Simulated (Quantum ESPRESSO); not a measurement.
# GaHO2 (Pmn2_1) in Quantum ESPRESSO: further runs

The runs below take GaHO2 through phonons, Wannier functions, with PBE, LDA, WC, AM05.

All numbers are computed with Quantum ESPRESSO 7.5; they aren't measurements. Logs are shortened: lines on timing, memory, paths and dates and some standing lists are left out, and cuts for length are marked.

## Step 1: The crystal as given

Symmetry: Pmn2_1, No. 31, orthorhombic system. Conventional cell: a = 2.965 Å, b = 4.334 Å, c = 4.900 Å, α = 90.00°, β = 90.00°, γ = 90.00°. Around Ga (site symmetry m) lie 6 O at 1.94 to 2.11 Å. O (site symmetry m) has 1 H at 1.53 Å as nearest neighbours. O (site symmetry m) is surrounded by 1 H at 1.02 Å. H (site symmetry m) is surrounded by 1 O at 1.02 Å.

The cell comes from a database or a generator and needn't be the stable form of this composition.

## Step 2: Phonons, PBE

File pw.in:

```
&CONTROL
  calculation = 'scf'
  prefix = 'pwscf'
  outdir = './tmp'
  pseudo_dir = './pseudo'
  tprnfor = .true.
  tstress = .true.
  disk_io = 'low'
/
&SYSTEM
  ibrav = 0
  nat = 8
  ntyp = 3
  ecutwfc = 70
  nbnd = 36
  occupations = 'smearing'
  smearing = 'fd'
  degauss = 0.00367493
/
&ELECTRONS
  conv_thr = 1.6d-09
  electron_maxstep = 120
  mixing_beta = 0.5
/
ATOMIC_SPECIES
Ga    69.7230 Ga_ONCV_PBE-1.2.upf
O     15.9990 O_ONCV_PBE-1.2.upf
H      1.0080 H_ONCV_PBE-1.2.upf
CELL_PARAMETERS angstrom
   2.9646530700    0.0000000000    0.0000000000
   0.0000000000    4.3335555800    0.0000000000
   0.0000000000    0.0000000000    4.9000694500
ATOMIC_POSITIONS crystal
Ga     0.0000000000    0.7752454800    0.0012510600
Ga     0.5000000000    0.2247545200    0.5012510600
O      0.5000000000    0.0088000100    0.8502560500
O      0.0000000000    0.9911999900    0.3502560500
O      0.5000000000    0.4950440100    0.1430453400
O      0.0000000000    0.5049559900    0.6430453400
H      0.0000000000    0.6949349600    0.5187475500
H      0.5000000000    0.3050650400    0.0187475500
K_POINTS automatic
4 4 4 1 1 1
```

File relax.in:

```
&CONTROL
  calculation = 'vc-relax'
  prefix = 'pwscf'
  outdir = './tmp'
  pseudo_dir = './pseudo'
  tprnfor = .true.
  tstress = .true.
  disk_io = 'low'
  nstep = 40
  forc_conv_thr = 0.0001
  etot_conv_thr = 1d-06
/
&SYSTEM
  ibrav = 0
  nat = 8
  ntyp = 3
  ecutwfc = 70
  nbnd = 36
  occupations = 'smearing'
  smearing = 'fd'
  degauss = 0.00367493
/
&ELECTRONS
  conv_thr = 1.6d-09
  electron_maxstep = 120
  mixing_beta = 0.5
/
&IONS
  ion_dynamics = 'bfgs'
/
&CELL
  cell_dynamics = 'bfgs'
  press = 0
  press_conv_thr = 0.2
/
ATOMIC_SPECIES
Ga    69.7230 Ga_ONCV_PBE-1.2.upf
O     15.9990 O_ONCV_PBE-1.2.upf
H      1.0080 H_ONCV_PBE-1.2.upf
CELL_PARAMETERS angstrom
   2.9646530700    0.0000000000    0.0000000000
   0.0000000000    4.3335555800    0.0000000000
   0.0000000000    0.0000000000    4.9000694500
ATOMIC_POSITIONS crystal
Ga     0.0000000000    0.7752454800    0.0012510600
Ga     0.5000000000    0.2247545200    0.5012510600
O      0.5000000000    0.0088000100    0.8502560500
O      0.0000000000    0.9911999900    0.3502560500
O      0.5000000000    0.4950440100    0.1430453400
O      0.0000000000    0.5049559900    0.6430453400
H      0.0000000000    0.6949349600    0.5187475500
H      0.5000000000    0.3050650400    0.0187475500
K_POINTS automatic
4 4 4 1 1 1
```

File scf2.in:

```
&CONTROL
  calculation = 'scf'
  prefix = 'pwscf'
  outdir = './tmp'
  pseudo_dir = './pseudo'
  tprnfor = .true.
  tstress = .true.
  disk_io = 'low'
/
&SYSTEM
  ibrav = 0
  nat = 8
  ntyp = 3
  ecutwfc = 70
  nbnd = 36
  occupations = 'fixed'
/
&ELECTRONS
  conv_thr = 1d-13
  electron_maxstep = 120
  mixing_beta = 0.5
  startingpot = 'file'
  startingwfc = 'file'
/
ATOMIC_SPECIES
Ga    69.7230 Ga_ONCV_PBE-1.2.upf
O     15.9990 O_ONCV_PBE-1.2.upf
H      1.0080 H_ONCV_PBE-1.2.upf
CELL_PARAMETERS angstrom
   2.9745618297    0.0000000000    0.0000000000
   0.0000000000    4.3299639102    0.0000000000
   0.0000000000    0.0000000000    4.9163041311
ATOMIC_POSITIONS crystal
Ga     0.0000000000    0.7732153631    0.0010728307
Ga     0.5000000000    0.2267846369    0.5010728307
O      0.5000000000    0.0119296364    0.8526783540
O      0.0000000000    0.9880703636    0.3526783540
O      0.5000000000    0.4938559930    0.1426767737
O      0.0000000000    0.5061440070    0.6426767737
H      0.0000000000    0.6991259059    0.5168720417
H      0.5000000000    0.3008740941    0.0168720417
K_POINTS automatic
4 4 4 1 1 1
```

File ph.in:

```
phonons of GaHO2
&INPUTPH
  prefix = 'pwscf'
  outdir = './tmp'
  tr2_ph = 1d-16
  fildyn = 'dyn'
  niter_ph = 60
  alpha_mix(1) = 0.7
  epsil = .true.
/
0.0000000000 0.0000000000 0.0000000000
```

File dynmat.in:

```
&INPUT
  fildyn = 'dyn'
  asr = 'crystal'
  lperm = .true.
  filout = 'dynmat.disp'
  fileig = 'dynmat.eig'
/
```

File dynmat_lo.in:

```
&INPUT
  fildyn = 'dyn'
  asr = 'crystal'
  filout = 'dynmat_lo.disp'
  fileig = 'dynmat_lo.eig'
  q(1) = 0
  q(2) = 0
  q(3) = 1
/
```

Potentials or basis: SG15 PBE 1.2.

Started as:

```
$ OMP_NUM_THREADS=1 pw.x -in pw.in > pw.out
$ OMP_NUM_THREADS=1 pw.x -in relax.in > relax.out
$ OMP_NUM_THREADS=1 pw.x -in scf2.in > scf2.out
$ OMP_NUM_THREADS=1 ph.x -in ph.in > ph.out
$ OMP_NUM_THREADS=1 dynmat.x -in dynmat.in > dynmat.out
$ OMP_NUM_THREADS=1 dynmat.x -in dynmat_lo.in > dynmat_lo.out
```

pw.out:

```text
This program is part of the open-source Quantum ESPRESSO suite
     for quantum simulation of materials; please cite
[... 9 lines left out ...]
     --------------------
     sticks:   dense  smooth     PW     G-vecs:    dense   smooth      PW
     Sum        1015    1015    289                33595    33595    5107

     Using Slab Decomposition

     bravais-lattice index     =            0
     lattice parameter (alat)  =       5.6024  a.u.
     unit-cell volume          =     424.8319 (a.u.)^3
     number of atoms/cell      =            8
     number of atomic types    =            3
     number of electrons       =        52.00
     number of Kohn-Sham states=           36
     kinetic-energy cutoff     =      70.0000  Ry
     charge density cutoff     =     280.0000  Ry
     scf convergence threshold =      1.6E-09
     mixing beta               =       0.5000
     number of iterations used =            8  plain     mixing
     Exchange-correlation= PBE
                           (   1   4   3   4   0   0   0)

     celldm(1)=   5.602382  celldm(2)=   0.000000  celldm(3)=   0.000000
     celldm(4)=   0.000000  celldm(5)=   0.000000  celldm(6)=   0.000000

     crystal axes: (cart. coord. in units of alat)
               a(1) = (   1.000000   0.000000   0.000000 )
               a(2) = (   0.000000   1.461741   0.000000 )
               a(3) = (   0.000000   0.000000   1.652831 )

     reciprocal axes: (cart. coord. in units 2 pi/alat)
               b(1) = (  1.000000  0.000000  0.000000 )
               b(2) = (  0.000000  0.684116  0.000000 )
               b(3) = (  0.000000  0.000000  0.605023 )

     PseudoPot. # 1 for Ga read from file:
     Ga_ONCV_PBE-1.2.upf
     Pseudo is Norm-conserving, Zval = 13.0
     Generated using ONCVPSP code by D. R. Hamann
     Using radial grid of  602 points,  6 beta functions with:
                l(1) =   0
                l(2) =   0
                l(3) =   1
                l(4) =   1
                l(5) =   2
                l(6) =   2

     PseudoPot. # 2 for O  read from file:
     O_ONCV_PBE-1.2.upf
     Pseudo is Norm-conserving, Zval =  6.0
     Generated using ONCVPSP code by D. R. Hamann
     Using radial grid of  602 points,  4 beta functions with:
                l(1) =   0
                l(2) =   0
                l(3) =   1
                l(4) =   1

     PseudoPot. # 3 for H  read from file:
     H_ONCV_PBE-1.2.upf
     Pseudo is Norm-conserving, Zval =  1.0
     Generated using ONCVPSP code by D. R. Hamann
     Using radial grid of  602 points,  2 beta functions with:
                l(1) =   0
                l(2) =   0

     atomic species   valence    mass     pseudopotential
     Ga               13.00    69.72300     Ga( 1.00)
     O                 6.00    15.99900     O ( 1.00)
     H                 1.00     1.00800     H ( 1.00)

      4 Sym. Ops. (no inversion) found ( 2 have fractional translation)

   Cartesian axes

     site n.     atom                  positions (alat units)
         1        Ga     tau(   1) = (   0.0000000   1.1332083   0.0020678  )
         2        Ga     tau(   2) = (   0.5000000   0.3285329   0.8284831  )
         3        O      tau(   3) = (   0.5000000   0.0128633   1.4053293  )
         4        O      tau(   4) = (   0.0000000   1.4488779   0.5789139  )
         5        O      tau(   5) = (   0.5000000   0.7236262   0.2364297  )
         6        O      tau(   6) = (   0.0000000   0.7381150   1.0628450  )
         7        H      tau(   7) = (   0.0000000   1.0158151   0.8574018  )
         8        H      tau(   8) = (   0.5000000   0.4459261   0.0309865  )

     number of k points=     8  Fermi-Dirac smearing, width (Ry)=  0.0037
                       cart. coord. in units 2pi/alat
        k(    1) = (   0.1250000   0.0855145   0.0756278), wk =   0.2500000
        k(    2) = (   0.1250000   0.0855145   0.2268835), wk =   0.2500000
        k(    3) = (   0.1250000   0.2565434   0.0756278), wk =   0.2500000
        k(    4) = (   0.1250000   0.2565434   0.2268835), wk =   0.2500000
        k(    5) = (   0.3750000   0.0855145   0.0756278), wk =   0.2500000
        k(    6) = (   0.3750000   0.0855145   0.2268835), wk =   0.2500000
        k(    7) = (   0.3750000   0.2565434   0.0756278), wk =   0.2500000
        k(    8) = (   0.3750000   0.2565434   0.2268835), wk =   0.2500000

     Dense  grid:    33595 G-vectors     FFT dimensions: (  30,  45,  50)

     Initial potential from superposition of free atoms

     starting charge      51.8402, renormalised to      52.0000
     Starting wfcs are random

     Self-consistent Calculation

     iteration #  1     ecut=    70.00 Ry     beta= 0.50
     Davidson diagonalization with overlap
     ethr =  1.00E-02,  avg # of iterations = 12.0

     total energy              =    -392.63253009 Ry
     estimated scf accuracy    <       1.22587412 Ry

     iteration #  2     ecut=    70.00 Ry     beta= 0.50
     Davidson diagonalization with overlap
     ethr =  2.36E-03,  avg # of iterations =  2.0

     total energy              =    -392.98203837 Ry
     estimated scf accuracy    <       0.15813383 Ry

     iteration #  3     ecut=    70.00 Ry     beta= 0.50
     Davidson diagonalization with overlap
     ethr =  3.04E-04,  avg # of iterations =  3.1

     total energy              =    -393.00842665 Ry
     estimated scf accuracy    <       0.01177150 Ry

     iteration #  4     ecut=    70.00 Ry     beta= 0.50
     Davidson diagonalization with overlap
     ethr =  2.26E-05,  avg # of iterations =  5.8

     total energy              =    -393.00926969 Ry
     estimated scf accuracy    <       0.00328131 Ry

     iteration #  5     ecut=    70.00 Ry     beta= 0.50
     Davidson diagonalization with overlap
     ethr =  6.31E-06,  avg # of iterations =  3.4

     total energy              =    -393.00974454 Ry
     estimated scf accuracy    <       0.00011850 Ry

     iteration #  6     ecut=    70.00 Ry     beta= 0.50
     Davidson diagonalization with overlap
     ethr =  2.28E-07,  avg # of iterations =  2.5

     total energy              =    -393.00976957 Ry
     estimated scf accuracy    <       0.00000737 Ry

     iteration #  7     ecut=    70.00 Ry     beta= 0.50
     Davidson diagonalization with overlap
     ethr =  1.42E-08,  avg # of iterations =  2.0

     total energy              =    -393.00977106 Ry
     estimated scf accuracy    <       0.00000078 Ry

     iteration #  8     ecut=    70.00 Ry     beta= 0.50
     Davidson diagonalization with overlap
     ethr =  1.49E-09,  avg # of iterations =  1.9

     total energy              =    -393.00977118 Ry
     estimated scf accuracy    <       0.00000010 Ry

     iteration #  9     ecut=    70.00 Ry     beta= 0.50
     Davidson diagonalization with overlap
     ethr =  1.95E-10,  avg # of iterations =  2.0

     total energy              =    -393.00977121 Ry
     estimated scf accuracy    <       0.00000002 Ry

     iteration # 10     ecut=    70.00 Ry     beta= 0.50
     Davidson diagonalization with overlap
     ethr =  3.27E-11,  avg # of iterations =  2.0

     End of self-consistent calculation

          k = 0.1250 0.0855 0.0756 (  4215 PWs)   bands (ev):

   -10.8936  -9.7258  -8.4559  -8.3063  -4.3927  -4.2374  -4.2028  -4.1755
    -4.1433  -4.0490  -4.0179  -4.0112  -3.9897  -3.4998   1.2711   2.6439
     2.9974   4.5859   5.4382   6.0702   6.4512   7.1754   7.4475   7.6402
     7.9882   8.2766  12.9921  16.3638  17.3109  17.9503  19.5590  20.9454
    21.4070  21.6493  21.8193  22.3330

          k = 0.1250 0.0855 0.2269 (  4202 PWs)   bands (ev):

   -10.5709 -10.0818  -8.4464  -8.3849  -4.3067  -4.2313  -4.2090  -4.1897
    -4.1044  -4.0535  -4.0340  -4.0234  -3.8833  -3.6613   1.6494   2.2115
     3.6489   4.8839   4.9843   5.7638   6.3080   7.1631   7.4032   7.5681
     7.9131   8.0674  14.2251  15.6825  18.2558  18.7505  19.3370  20.4500
    20.9518  21.5464  22.4132  22.6910

          k = 0.1250 0.2565 0.0756 (  4219 PWs)   bands (ev):

   -10.5169  -9.6797  -9.0060  -8.4064  -4.2894  -4.2239  -4.1965  -4.1881
    -4.1164  -4.0624  -4.0323  -4.0087  -3.9541  -3.5856   1.7495   2.2058
     2.9261   4.7808   5.6689   6.1147   6.5616   7.1546   7.4469   7.5634
     7.8149   8.2593  14.1312  15.3636  17.0222  17.4792  19.8901  20.7842
    21.5674  21.9406  22.1786  22.9192

          k = 0.1250 0.2565 0.2269 (  4204 PWs)   bands (ev):

   -10.2626  -9.9010  -8.8776  -8.6150  -4.2922  -4.2525  -4.2108  -4.1968
    -4.0808  -4.0510  -4.0278  -4.0110  -3.9187  -3.7785   2.1669   2.3524
     3.4161   4.2744   5.7831   6.1497   6.3738   6.9891   7.2356   7.3442
     7.9099   8.0826  14.8373  15.4403  17.3418  17.7754  20.0125  20.7902
    21.2185  21.4639  22.1771  22.6743

          k = 0.3750 0.0855 0.0756 (  4197 PWs)   bands (ev):

   -10.2155  -9.7146  -8.4014  -8.3076  -4.2550  -4.1732  -4.1410  -4.0963
    -4.0755  -4.0290  -4.0070  -3.9620  -3.6441  -3.4466   1.9745   2.6150
     2.8701   3.6823   4.6419   5.2234   5.3972   6.0537   6.1822   7.2246
     7.7431   8.0248  15.1115  16.5210  18.1287  19.4675  19.8580  20.6146
    20.8652  21.0811  21.7874  22.3465

          k = 0.3750 0.0855 0.2269 (  4186 PWs)   bands (ev):

   -10.0323  -9.8159  -8.4307  -8.3949  -4.2758  -4.2113  -4.1517  -4.1404
    -4.0651  -4.0416  -4.0048  -4.0006  -3.4961  -3.3819   1.9526   2.2117
     3.1135   3.4266   4.4427   4.7965   5.6964   5.8692   7.2316   7.6718
     7.8550   8.0998  15.2806  15.8847  17.6535  18.1365  20.0483  20.4663
    21.3227  21.7214  22.1729  22.4811

          k = 0.3750 0.2565 0.0756 (  4193 PWs)   bands (ev):

   -10.0455  -9.7224  -8.5373  -8.3155  -4.2788  -4.2218  -4.1719  -4.1389
    -4.0408  -4.0224  -4.0007  -3.9964  -3.6954  -3.4368   2.2662   2.7829
     3.0009   3.4665   4.2184   4.6996   5.1825   5.7474   7.1219   7.4874
     7.9337   8.1102  15.5367  16.1440  18.4162  19.2034  19.8149  20.0531
    20.9875  21.4525  22.1022  22.3009

          k = 0.3750 0.2565 0.2269 (  4209 PWs)   bands (ev):

    -9.9128  -9.7712  -8.5272  -8.4284  -4.2105  -4.1839  -4.1426  -4.0846
    -4.0459  -4.0337  -4.0032  -3.9918  -3.7362  -3.5697   1.9666   2.1700
     2.8538   3.1084   4.9518   5.2477   5.7261   6.5615   6.7517   7.5380
     7.8158   8.0361  15.1327  15.3826  18.1106  18.4652  20.3354  20.7186
    21.2902  21.4600  21.8562  22.1030

     the Fermi energy is    10.3644 ev

!    total energy              =    -393.00977121 Ry
     estimated scf accuracy    <          1.5E-10 Ry
     smearing contrib. (-TS)   =       0.00000000 Ry
     internal energy E=F+TS    =    -393.00977121 Ry

     The total energy is F=E-TS. E is the sum of the following terms:
     one-electron contribution =    -132.56391453 Ry
     hartree contribution      =     108.38882127 Ry
     xc contribution           =     -66.25374892 Ry
     ewald contribution        =    -302.58092902 Ry

     convergence has been achieved in  10 iterations

     Forces acting on atoms (cartesian axes, Ry/au):

     atom    1 type  1   force =     0.00000000   -0.00254990   -0.00085747
     atom    2 type  1   force =     0.00000000    0.00254990   -0.00085747
     atom    3 type  2   force =     0.00000000    0.00444368    0.00155473
     atom    4 type  2   force =     0.00000000   -0.00444368    0.00155473
     atom    5 type  2   force =     0.00000000    0.00474231    0.00448302
     atom    6 type  2   force =     0.00000000   -0.00474231    0.00448302
     atom    7 type  3   force =     0.00000000    0.00535937   -0.00518027
     atom    8 type  3   force =     0.00000000   -0.00535937   -0.00518027

     Total force =     0.015972     Total SCF correction =     0.000008

     Computing stress (Cartesian axis) and pressure

          total   stress  (Ry/bohr**3)                   (kbar)     P=       22.45
   0.00015674   0.00000000   0.00000000           23.06        0.00        0.00
   0.00000000   0.00013124   0.00000000            0.00       19.31        0.00
   0.00000000   0.00000000   0.00016982            0.00        0.00       24.98

=------------------------------------------------------------------------------=
   JOB DONE.
=------------------------------------------------------------------------------=
```

Run time: 19 min. Hardware: 1 thread of Intel Xeon Platinum 8488C (Sapphire Rapids), shared host; peak memory 0.09 GiB.

What came out:

| Item | Value |
| --- | --- |
| Free energy | -5347.1903 eV |
| Electronic dielectric tensor (diagonal) | 3.83, 4.01, 3.98 |
| Born charges (mean of the diagonal) | Ga +3.31; O -2.13, -1.99; H +0.85 e |

Forces on the atoms (eV/Å):
```
Ga   0.000  0.000 -0.003
Ga   0.000  0.000 -0.003
O    0.000  0.000  0.000
O    0.000  0.000  0.000
O    0.000 -0.002  0.001
O    0.000  0.002  0.001
H    0.000  0.000  0.002
H    0.000  0.000  0.002
```

Levels at points of the mesh, in eV from the valence-band top:
```tsv
k point	band 24	band 25	band 26	band 27	band 28	band 29
(0.12, 0.12, 0.12)	-0.61	-0.26	0.00	4.64	7.99	8.99
```

Electronic dielectric tensor:
```
3.83 0.00 0.00
0.00 4.01 0.00
0.00 0.00 3.98
```

Born effective charge tensors (e):
atom 1, Ga
```
3.42 0.00 0.00
0.00 3.17 0.23
0.00 0.10 3.36
```
atom 2, Ga
```
 3.42  0.00  0.00
 0.00  3.17 -0.23
 0.00 -0.10  3.36
```
atom 3, O
```
-1.93  0.00  0.00
 0.00 -2.26  0.16
 0.00  0.19 -2.21
```
atom 4, O
```
-1.93  0.00  0.00
 0.00 -2.26 -0.16
 0.00 -0.19 -2.21
```
atom 5, O
```
-1.64  0.00  0.00
 0.00 -2.40  0.01
 0.00  0.10 -1.94
```
atom 6, O
```
-1.64  0.00  0.00
 0.00 -2.40 -0.01
 0.00 -0.10 -1.94
```
atom 7, H
```
 0.26  0.00  0.00
 0.00  1.50 -0.82
 0.00 -0.68  0.78
```
atom 8, H
```
0.26 0.00 0.00
0.00 1.50 0.82
0.00 0.68 0.78
```

Caveat: the acoustic modes lie far from zero, so the frequencies are unreliable; the k mesh is coarse; some modes are imaginary; the cutoff is too short for stress, so the log's stress isn't used; the Born charges break their sum rule by 0.07 e, a sign of too thin a mesh.

(Continued in part 2 of 5.)
